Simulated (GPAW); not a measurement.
# BaFeO3 (Pm-3m) in GPAW: settings compared

The runs below take BaFeO3 through band structure, equation of state, with PBEsol, LDA.

Program: GPAW 26.7.0. These are calculated values, not measurements. Logs are shortened: lines on timing, memory, paths and dates and some standing lists are left out, and cuts for length are marked. The log counts tension as positive stress, the text compression.

## 1. The structure

Symmetry: Pm-3m, No. 221, cubic system. The conventional cell has a = 4.020 Å, b = 4.020 Å, c = 4.020 Å, α = 90.00°, β = 90.00°, γ = 90.00°. Ba (site symmetry m-3m) has 12 O at 2.84 Å as nearest neighbours. Around Fe (site symmetry m-3m) lie 6 O at 2.01 Å. O (site symmetry 4/mmm) has 2 Fe at 2.01 Å as nearest neighbours.

## 2. Band structure, PBEsol, collinear spin, ferromagnetic start

The input, run.py:

```python
from ase import Atoms
from ase.dft.bandgap import bandgap
from ase.io import write
from ase.units import GPa
from gpaw import GPAW, PW, setup_paths

setup_paths.insert(0, '.')

atoms = Atoms(['Ba', 'Fe', 'O', 'O', 'O'],
              cell=[[4.02, 0.0, 0.0],
                    [0.0, 4.02, 0.0],
                    [0.0, 0.0, 4.02]],
              scaled_positions=[[0.0, 0.0, 0.0],
                                [0.5, 0.5, 0.5],
                                [0.5, 0.0, 0.5],
                                [0.0, 0.5, 0.5],
                                [0.5, 0.5, 0.0]],
              pbc=True)
atoms.set_initial_magnetic_moments([0.0, 3.0, 0.0, 0.0, 0.0])

calc = GPAW(mode=PW(800),
            xc='PBEsol',
            kpts={'size': (6, 6, 6), 'gamma': True},
            occupations={'name': 'fermi-dirac', 'width': 0.05},
            nbands=33,
            convergence={'density': 1e-05, 'energy': 1e-05},
            maxiter=150,
            txt='gpaw.txt')
atoms.calc = calc
energy = atoms.get_potential_energy()
forces = atoms.get_forces()
stress = atoms.get_stress()
calc.write('gs.gpw')
write('result.traj', atoms)
print(f'Energy: {energy:.6f} eV')
print('Forces (eV/A):')
print(forces.round(4))
print('Stress (GPa):', (stress / GPa).round(3))
print('Moments:', calc.get_magnetic_moments().round(3))
print('Fermi level:', round(calc.get_fermi_level(), 4), 'eV')
print(f'Gap: {bandgap(calc)[0]:.4f} eV, direct: {bandgap(calc, direct=True)[0]:.4f} eV')

path = atoms.cell.bandpath('GXMGRX,MR', npoints=80, eps=1e-4)
bs_calc = calc.fixed_density(kpts=path, symmetry='off', nbands=49,
                             convergence={'bands': 'CBM+6.0', 'eigenstates': 1e-6}, txt='bands.txt')
bs = bs_calc.band_structure()
bs.write('bs.json')
print(f'Gap on the path: {bandgap(bs_calc)[0]:.4f} eV')
```

Potentials or basis: PAW data sets generated in the run's folder for this functional, pw.

Run with:

```sh
$ gpaw-setup -f PBEsol Ba Fe O
$ OMP_NUM_THREADS=1 python run.py
```

gpaw.txt:

```text
__  _  _
 | _ |_)|_||  |
 |__||  | ||/\| - 26.7.0

Input parameters:
  mode=PW(ecut=800.0),
  convergence={'density': 1e-05, 'energy': 1e-05},
  kpts=MonkhorstPack(size=(6, 6, 6), gamma=True),
  maxiter=150,
  nbands=33,
  occupations=Occupations(name='fermi-dirac', width=0.05),
  xc=XC(name='PBEsol')

Diagonalizing LCAO Hamiltonian
Converting LCAO to pw mode
   .---------.
  /|         |
 * |         |
 | |         |
 |O|   Fe    |
 | .--O------.
 |/    O    /
 Ba--------*

Atoms  # Å, Bohr magnetons
|   | symbol |        x |        y |        z |    initial magnetic moments |
|---|--------|----------|----------|----------|-----------------------------|
| 0 |     Ba | 0.000000 | 0.000000 | 0.000000 | ( 0.0000,  0.0000,  0.0000) |
| 1 |     Fe | 2.010000 | 2.010000 | 2.010000 | ( 0.0000,  0.0000,  3.0000) |
| 2 |      O | 2.010000 | 0.000000 | 2.010000 | ( 0.0000,  0.0000,  0.0000) |
| 3 |      O | 0.000000 | 2.010000 | 2.010000 | ( 0.0000,  0.0000,  0.0000) |
| 4 |      O | 2.010000 | 2.010000 | 0.000000 | ( 0.0000,  0.0000,  0.0000) |

Unit cell  # Å
| periodic |        x |        y |        z |  lengths |    angles |
|----------|----------|----------|----------|----------|-----------|
|      yes | 4.020000 | 0.000000 | 0.000000 | 4.020000 | 90.000000 |
|      yes | 0.000000 | 4.020000 | 0.000000 | 4.020000 | 90.000000 |
|      yes | 0.000000 | 0.000000 | 4.020000 | 4.020000 | 90.000000 |

Number of symmetries: 48
Symmetry operations  # r_c * U_cc + t_c -> r_c
|    | kind |            matrix            |
|----|------|------------------------------|
|  0 |  E   |  1, 0, 0,  0, 1, 0,  0, 0, 1 |
|  1 |  σ   |  1, 0, 0,  0, 1, 0,  0, 0,-1 |
|  2 |  σ   |  1, 0, 0,  0, 0, 1,  0, 1, 0 |
|  3 |  C4  |  1, 0, 0,  0, 0, 1,  0,-1, 0 |
|  4 |  C4  |  1, 0, 0,  0, 0,-1,  0, 1, 0 |
|  5 |  σ   |  1, 0, 0,  0, 0,-1,  0,-1, 0 |
|  6 |  σ   |  1, 0, 0,  0,-1, 0,  0, 0, 1 |
|  7 |  C2  |  1, 0, 0,  0,-1, 0,  0, 0,-1 |
|  8 |  σ   |  0, 1, 0,  1, 0, 0,  0, 0, 1 |
|  9 |  C2  |  0, 1, 0,  1, 0, 0,  0, 0,-1 |
| 10 |  C3  |  0, 1, 0,  0, 0, 1,  1, 0, 0 |
| 11 |  S6  |  0, 1, 0,  0, 0, 1, -1, 0, 0 |
| 12 |  S6  |  0, 1, 0,  0, 0,-1,  1, 0, 0 |
| 13 |  C3  |  0, 1, 0,  0, 0,-1, -1, 0, 0 |
| 14 |  C4  |  0, 1, 0, -1, 0, 0,  0, 0, 1 |
| 15 |  S4  |  0, 1, 0, -1, 0, 0,  0, 0,-1 |
| 16 |  C3  |  0, 0, 1,  1, 0, 0,  0, 1, 0 |
| 17 |  S6  |  0, 0, 1,  1, 0, 0,  0,-1, 0 |
| 18 |  σ   |  0, 0, 1,  0, 1, 0,  1, 0, 0 |
| 19 |  C4  |  0, 0, 1,  0, 1, 0, -1, 0, 0 |
| 20 |  C2  |  0, 0, 1,  0,-1, 0,  1, 0, 0 |
| 21 |  S4  |  0, 0, 1,  0,-1, 0, -1, 0, 0 |
| 22 |  S6  |  0, 0, 1, -1, 0, 0,  0, 1, 0 |
| 23 |  C3  |  0, 0, 1, -1, 0, 0,  0,-1, 0 |
| 24 |  S6  |  0, 0,-1,  1, 0, 0,  0, 1, 0 |
| 25 |  C3  |  0, 0,-1,  1, 0, 0,  0,-1, 0 |
| 26 |  C4  |  0, 0,-1,  0, 1, 0,  1, 0, 0 |
| 27 |  σ   |  0, 0,-1,  0, 1, 0, -1, 0, 0 |
| 28 |  S4  |  0, 0,-1,  0,-1, 0,  1, 0, 0 |
| 29 |  C2  |  0, 0,-1,  0,-1, 0, -1, 0, 0 |
| 30 |  C3  |  0, 0,-1, -1, 0, 0,  0, 1, 0 |
| 31 |  S6  |  0, 0,-1, -1, 0, 0,  0,-1, 0 |
| 32 |  C4  |  0,-1, 0,  1, 0, 0,  0, 0, 1 |
| 33 |  S4  |  0,-1, 0,  1, 0, 0,  0, 0,-1 |
| 34 |  S6  |  0,-1, 0,  0, 0, 1,  1, 0, 0 |
| 35 |  C3  |  0,-1, 0,  0, 0, 1, -1, 0, 0 |
| 36 |  C3  |  0,-1, 0,  0, 0,-1,  1, 0, 0 |
| 37 |  S6  |  0,-1, 0,  0, 0,-1, -1, 0, 0 |
| 38 |  σ   |  0,-1, 0, -1, 0, 0,  0, 0, 1 |
| 39 |  C2  |  0,-1, 0, -1, 0, 0,  0, 0,-1 |
| 40 |  σ   | -1, 0, 0,  0, 1, 0,  0, 0, 1 |
| 41 |  C2  | -1, 0, 0,  0, 1, 0,  0, 0,-1 |
| 42 |  C2  | -1, 0, 0,  0, 0, 1,  0, 1, 0 |
| 43 |  S4  | -1, 0, 0,  0, 0, 1,  0,-1, 0 |
| 44 |  S4  | -1, 0, 0,  0, 0,-1,  0, 1, 0 |
| 45 |  C2  | -1, 0, 0,  0, 0,-1,  0,-1, 0 |
| 46 |  C2  | -1, 0, 0,  0,-1, 0,  0, 0, 1 |
| 47 |  i   | -1, 0, 0,  0,-1, 0,  0, 0,-1 |

BZ-sampling:
  Number of BZ points: 216
  Number of IBZ points: 20

  Monkhorst-Pack size: [6, 6, 6]
  Monkhorst-Pack shift: [0.08333333333333333, 0.08333333333333333, 0.08333333333333333]

K-points  # in reciprocal-cell coordinates
|     |                                coordinates |     weight |
[... 54 lines left out ...]

  O:
    name:    Oxygen
    Z:       8.0
    valence: 6
    core:    2
    charge:  0.0  # [|e|]
    compensation charges:
      type: gauss
      rc: 0.21  # [Å]
      lmax: 2
    cutoffs:
      filter: 1.17  # [Å]
      core: 0.83  # [Å]
    projectors
    | kind |    occ | energy [eV] | rcut [Å] |
    |------|--------|-------------|----------|
    |   2s |  2.000 |     -23.808 |    0.688 |
    |   2p |  4.000 |      -8.972 |    0.598 |
    |    s |        |       3.404 |    0.688 |
    |    p |        |      18.239 |    0.598 |
    |    d |        |       0.000 |    0.619 |

    Using partial waves for O as LCAO basis

Reference energy: -261879.778437  # eV

eigensolver:
  PPCG
  Converge bands: occupied
  niter=2

density mixing:
  MSR1-Mixer
  Pratt-step length: 0.05
  Maximum mixing coefficient: 0.75
  Old densities: 10
  SVD Regularization: 0.005
  Good broyden scale: 1.0
  Trust region scale: 1.0
  Backstep threshold: 4.0
  History deletion threshold: 6.0
  Fourier metric: weight=20.0, sigma=0.015

occupation numbers:
  Fermi-Dirac:
    width: 0.0500  # eV

poisson solver:
  ecut: 6400.0  # eV

xc functional:
  name: PBEsol with 2 nearest neighbor stencil

convergence criteria:
- Maximum integral of absolute [dens]ity change: 1e-05 electrons / valence electron
- Maximum [total energy] change in last 3 cyles: 1e-05 eV / valence electron
- Maximum integral of absolute [eigenst]ate change: 4e-08 eV^2 / valence electron
maximum number of iterations: 150

SCF iterations
|iter     | |      energy | eigst |  dens |  magmom |
|---------|-|-------------|-------|-------|---------|
|iter:   1| |  -41.740000 | +0.30 |       |  +3.0098|
|iter:   2| |  -39.729667 | -1.65 | -0.78 |  +3.0592|
|iter:   3| |  -38.671022 | -0.98 | -0.86 |  +3.3816|
|iter:   4| |  -37.904651 | -1.62 | -0.91 |  +3.3200|
|iter:   5| |  -37.705599 | -2.39 | -1.19 |  +3.4820|
|iter:   6| |  -37.740864 | -2.72 | -1.51 |  +3.8183|
|iter:   7| |  -37.740185 | -4.36 | -2.24 |  +3.8242|
|iter:   8| |  -37.740593 | -4.85 | -2.54 |  +3.8357|
|iter:   9| |  -37.740586 | -5.51 | -2.91 |  +3.8432|
|iter:  10| |  -37.740578c| -6.48 | -3.51 |  +3.8450|
|iter:  11| |  -37.740579c| -8.07c| -4.17 |  +3.8446|
|iter:  12| |  -37.740578c| -7.75c| -4.62 |  +3.8449|
|iter:  13| |  -37.740579c| -7.91c| -4.71 |  +3.8450|
|iter:  14| |  -37.740579c| -9.23c| -5.44c|  +3.8449|

Converged in 14 steps
Energy contributions relative to reference atoms: (reference = -261879.778437)

Energy contributions:
  Kinetic:          15.875320
  Coulomb:         -17.741853
  Zero:              0.787181
  External:          0.000000
  Xc:              -36.654810
  Entropy:          -0.012835
  Spinorbit:         0.000000
  ----------------------------
  Free energy:     -37.746996
  Extrapolated:    -37.740579

dipole moment: (-35.585627, -35.585627, -35.585627)  # |e|*Ang

Total magnetic moment: (0.000000, 0.000000, 3.844907)

Local magnetic moments
|        x |        y |        z |
|----------|----------|----------|
| 0.000000 | 0.000000 | 0.011244 |  # Ba   0
| 0.000000 | 0.000000 | 3.114828 |  # Fe   1
| 0.000000 | 0.000000 | 0.130356 |  # O    2
| 0.000000 | 0.000000 | 0.130356 |  # O    3
| 0.000000 | 0.000000 | 0.130356 |  # O    4

Fermi level: 7.100
Eigenvalues  # (at kpt = [0.000, 0.000, 0.000])
| band index |      eig [eV] | occ [0-1] |      eig [eV] | occ [0-1] |
|------------|---------------|-----------|---------------|-----------|
|          0 |       -17.812 |     1.000 |       -17.794 |     1.000 |
|        ... |               |           |               |           |
|         12 |         3.644 |     1.000 |         5.935 |     1.000 |
|         13 |         4.700 |     1.000 |         6.738 |     0.999 |
|         14 |         4.700 |     1.000 |         6.738 |     0.999 |
|         15 |         5.525 |     1.000 |         6.738 |     0.999 |
|         16 |         5.525 |     1.000 |         6.879 |     0.988 |
|         17 |         5.525 |     1.000 |         6.879 |     0.988 |
[... 8 lines left out ...]
|         26 |        14.910 |     0.000 |        15.077 |     0.000 |
|         27 |        17.153 |     0.000 |        17.901 |     0.000 |
|        ... |               |           |               |           |
|         32 |        25.568 |     0.000 |        26.092 |     0.000 |

No gap
No difference between direct/indirect transitions

Forces  # eV/Ang
|        x |        y |        z |
|----------|----------|----------|
|  0.00000 |  0.00000 |  0.00000 |  # Ba   0
| -0.00000 | -0.00000 |  0.00000 |  # Fe   1
|  0.00000 | -0.00000 |  0.00000 |  # O    2
| -0.00000 |  0.00000 |  0.00000 |  # O    3
|  0.00000 |  0.00000 | -0.00000 |  # O    4

Stress tensor  # eV/Ang^3
|         x |         y |        z |
|-----------|-----------|----------|
|  0.065259 | -0.000000 | 0.000000 |
| -0.000000 |  0.065259 | 0.000000 |
|  0.000000 |  0.000000 | 0.065259 |

# Writing to gs.gpw (mode='')
```

Run time: 5.3 min. Hardware: 1 thread of Arm Neoverse V2, shared host; peak memory 0.82 GiB.

What came out:

| Property | Result |
| --- | --- |
| Free energy | -37.7470 eV |
| Pressure | -10.5 GPa |
| Band gap along the path | none (metal or under the smearing width) |
| Net moment | 3.84 μB per cell |
| Site moments | Ba +0.01; Fe +3.11; O +0.13 μB |

Levels at the corners of the path, in eV from the Fermi level:
Spin up:
| point | band 18 | band 19 | band 20 | band 21 | band 22 | band 23 |
| --- | --- | --- | --- | --- | --- | --- |
| Γ | -1.57 | -0.70 | -0.70 | -0.70 | 4.80 | 4.80 |
| X | -1.38 | -0.72 | -0.72 | 0.02 | 6.70 | 7.26 |
| M | -1.16 | -1.16 | -0.63 | 2.10 | 7.49 | 7.81 |
| Γ | -1.57 | -0.70 | -0.70 | -0.70 | 4.80 | 4.80 |
| R | -0.56 | -0.56 | 2.11 | 2.11 | 6.30 | 6.30 |
| X | -1.38 | -0.72 | -0.72 | 0.02 | 6.70 | 7.26 |
| M | -1.16 | -1.16 | -0.63 | 2.10 | 7.49 | 7.81 |
| R | -0.56 | -0.56 | 2.11 | 2.11 | 6.30 | 6.30 |
Spin down:
```
point  band 12  band 13  band 14  band 15  band 16  band 17  band 18  band 19  band 20  band 21
    Γ    -1.17    -1.17    -0.36    -0.36    -0.36    -0.22    -0.22    -0.22     0.63     0.63
    X    -2.11    -2.11    -1.97    -1.07    -1.07    -0.17     0.64     1.20     1.20     2.25
    M    -2.84    -2.84    -1.01    -1.01    -0.19     1.11     1.11     1.25     1.28     3.97
    Γ    -1.17    -1.17    -0.36    -0.36    -0.36    -0.22    -0.22    -0.22     0.63     0.63
    R    -2.63    -2.63    -0.11    -0.11    -0.11     1.56     1.56     1.56     3.97     3.97
    X    -2.11    -2.11    -1.97    -1.07    -1.07    -0.17     0.64     1.20     1.20     2.25
    M    -2.84    -2.84    -1.01    -1.01    -0.19     1.11     1.11     1.25     1.28     3.97
    R    -2.63    -2.63    -0.11    -0.11    -0.11     1.56     1.56     1.56     3.97     3.97
```

Caveat: spin-orbit coupling is left out, which moves the levels of the heavy elements; a cell with one magnetic atom can't hold antiferromagnetic order, which such compounds often take; semilocal functionals often make such compounds metallic where correlation or magnetic order opens a gap, which also shifts bond lengths.

## 3. Band structure, LDA, collinear spin, ferromagnetic start

run.py, as its differences from that of step 2:

```diff
@@ -4,5 +4,3 @@
 from ase.units import GPa
-from gpaw import GPAW, PW, setup_paths
-
-setup_paths.insert(0, '.')
+from gpaw import GPAW, PW
 
@@ -21,3 +19,3 @@
 calc = GPAW(mode=PW(800),
-            xc='PBEsol',
+            xc='LDA',
             kpts={'size': (6, 6, 6), 'gamma': True},
```

Potentials or basis: the program's PAW data sets (release 1.2.1) made for this functional, pw.

Run with:

```sh
$ OMP_NUM_THREADS=1 python run.py
```

It took 4.9 min on 1 thread of Arm Neoverse V2, shared host; peak memory 0.81 GiB.

The run converged. Its results:

```
Free energy             : -39.8694 eV
Pressure                : -16.0 GPa
Band gap along the path : none (metal or under the smearing width)
Net moment              : 3.83 μB per cell
Site moments            : Ba +0.01; Fe +3.03; O +0.14 μB
```

Levels at the corners of the path, in eV from the Fermi level:
Spin up:
```tsv
point	band 18	band 19	band 20	band 21	band 22	band 23
Γ	-1.61	-0.75	-0.75	-0.75	4.75	4.75
X	-1.44	-0.70	-0.70	0.06	6.21	6.21
M	-1.11	-1.11	-0.67	2.09	6.20	6.20
Γ	-1.61	-0.75	-0.75	-0.75	4.75	4.75
R	-0.60	-0.60	2.10	2.10	6.14	6.14
X	-1.44	-0.70	-0.70	0.06	6.21	6.21
M	-1.11	-1.11	-0.67	2.09	6.20	6.20
R	-0.60	-0.60	2.10	2.10	6.14	6.14
```
Spin down:
| point | band 13 | band 14 | band 15 | band 16 | band 17 | band 18 | band 19 | band 20 |
| --- | --- | --- | --- | --- | --- | --- | --- | --- |
| Γ | -1.20 | -0.38 | -0.38 | -0.38 | -0.37 | -0.37 | -0.37 | 0.55 |
| X | -2.15 | -2.01 | -1.09 | -1.09 | -0.32 | 0.56 | 1.09 | 1.09 |
| M | -2.91 | -1.04 | -1.04 | -0.23 | 0.99 | 0.99 | 1.11 | 1.21 |
| Γ | -1.20 | -0.38 | -0.38 | -0.38 | -0.37 | -0.37 | -0.37 | 0.55 |
| R | -2.69 | -0.15 | -0.15 | -0.15 | 1.44 | 1.44 | 1.44 | 3.92 |
| X | -2.15 | -2.01 | -1.09 | -1.09 | -0.32 | 0.56 | 1.09 | 1.09 |
| M | -2.91 | -1.04 | -1.04 | -0.23 | 0.99 | 0.99 | 1.11 | 1.21 |
| R | -2.69 | -0.15 | -0.15 | -0.15 | 1.44 | 1.44 | 1.44 | 3.92 |

Caveat: spin-orbit coupling is left out, which moves the levels of the heavy elements; a cell with one magnetic atom can't hold antiferromagnetic order, which such compounds often take; semilocal functionals often make such compounds metallic where correlation or magnetic order opens a gap, which also shifts bond lengths.

## 4. Equation of state, LDA, collinear spin, ferromagnetic start

The input, run.py:

```python
from ase import Atoms
from ase.eos import EquationOfState
from ase.io import Trajectory
from ase.units import GPa
from gpaw import GPAW, PW

atoms = Atoms(['Ba', 'Fe', 'O', 'O', 'O'],
              cell=[[4.02, 0.0, 0.0],
                    [0.0, 4.02, 0.0],
                    [0.0, 0.0, 4.02]],
              scaled_positions=[[0.0, 0.0, 0.0],
                                [0.5, 0.5, 0.5],
                                [0.5, 0.0, 0.5],
                                [0.0, 0.5, 0.5],
                                [0.5, 0.5, 0.0]],
              pbc=True)
atoms.set_initial_magnetic_moments([0.0, 3.0, 0.0, 0.0, 0.0])

traj = Trajectory('eos.traj', 'w')
volumes, energies = [], []
for x in [0.94, 0.96, 0.98, 1.0, 1.02, 1.04, 1.06]:
    a = atoms.copy()
    a.set_cell(atoms.cell * x**(1 / 3), scale_atoms=True)
    calc = GPAW(mode=PW(800),
                xc='LDA',
                kpts={'size': (6, 6, 6), 'gamma': True},
                occupations={'name': 'fermi-dirac', 'width': 0.05},
                nbands=33,
                convergence={'density': 1e-05, 'energy': 1e-05},
                maxiter=150,
                txt=f'eos-{x:.2f}.txt')
    a.calc = calc
    energies.append(a.get_potential_energy(force_consistent=True))
    volumes.append(a.get_volume())
    p = -a.get_stress()[:3].mean() / GPa
    calc.write(f'eos-{x:.2f}.gpw')
    traj.write(a)
    print(f'{x:.2f} {volumes[-1]:10.4f} A^3 {energies[-1]:14.6f} eV {p:9.3f} GPa', flush=True)

v0, e0, B = EquationOfState(volumes, energies, eos='birchmurnaghan').fit()
print(f'V0 = {v0:.4f} A^3, E0 = {e0:.6f} eV, B0 = {B / GPa:.2f} GPa')
```

Run with:

```sh
$ OMP_NUM_THREADS=1 python run.py
```

Run time: 10 min. Hardware: 1 thread of Arm Neoverse V2, shared host; peak memory 0.6 GiB.

The run converged. Its results:

| Quantity | Value |
| --- | --- |
| Equilibrium volume | 11.45 Å³/atom (rough: see the caveat) |
| Bulk modulus | 156 GPa (rough) |

Energy against volume, from the lowest point:
| volume (Å³/atom) | energy (meV/atom) |
| --- | --- |
| 12.213 | 0.00 |
| 12.473 | 16.71 |
| 12.733 | 36.99 |
| 12.993 | 60.85 |
| 13.253 | 87.98 |
| 13.513 | 117.90 |
| 13.773 | 150.22 |

Caveat: the minimum lies near or beyond the end of the volumes run.

## 5. The reference run

An earlier run on the cell as given: functional PBEsol; potentials or basis PAW data sets generated in the run's folder for this functional; cutoff 800 eV; basis pw; k mesh 7 × 7 × 7; occupations fermi-dirac, width 0.05 eV; collinear spin, ferromagnetic start; starting moments [0.0, 3.0, 0.0, 0.0, 0.0] μB.

- Pressure: -10.5 GPa
- Band gap on the k mesh: none (metal or under the smearing width)
- Net moment: 3.86 μB per cell
- Site moments: Ba +0.01; Fe +3.13; O +0.13 μB

## 6. Overview

| task | level | potentials or basis | k mesh | band path | band points | pressure (GPa) | moment (μB) |
| --- | --- | --- | --- | --- | --- | --- | --- |
| band structure | PBEsol | PAW data sets generated in the run's folder for this functional, pw | 6 × 6 × 6 | GXMGRX,MR | 80 | -10.5 | 3.84 |
| band structure | LDA | the program's PAW data sets (release 1.2.1) made for this functional, pw | 6 × 6 × 6 | GXMGRX,MR | 80 | -16.0 | 3.83 |
| equation of state | LDA | the program's PAW data sets (release 1.2.1) made for this functional, pw | 6 × 6 × 6 | - | - | - | - |
| single point | PBEsol | PAW data sets generated in the run's folder for this functional, pw | 7 × 7 × 7 | - | - | -10.5 | 3.86 |

Alike in all rows: spin collinear, ferromagnetic start; cell as given; cutoff (eV) 800; smearing fermi-dirac 0.05 eV.

Caveats: a cell with one magnetic atom can't hold antiferromagnetic order, which such compounds often take (some runs); semilocal functionals often make such compounds metallic where correlation or magnetic order opens a gap, which also shifts bond lengths (some runs); spin-orbit coupling is left out, which moves the levels of the heavy elements (some runs); the minimum lies near or beyond the end of the volumes run (some runs).

Absolute energies hang on the potentials; compare differences alone.
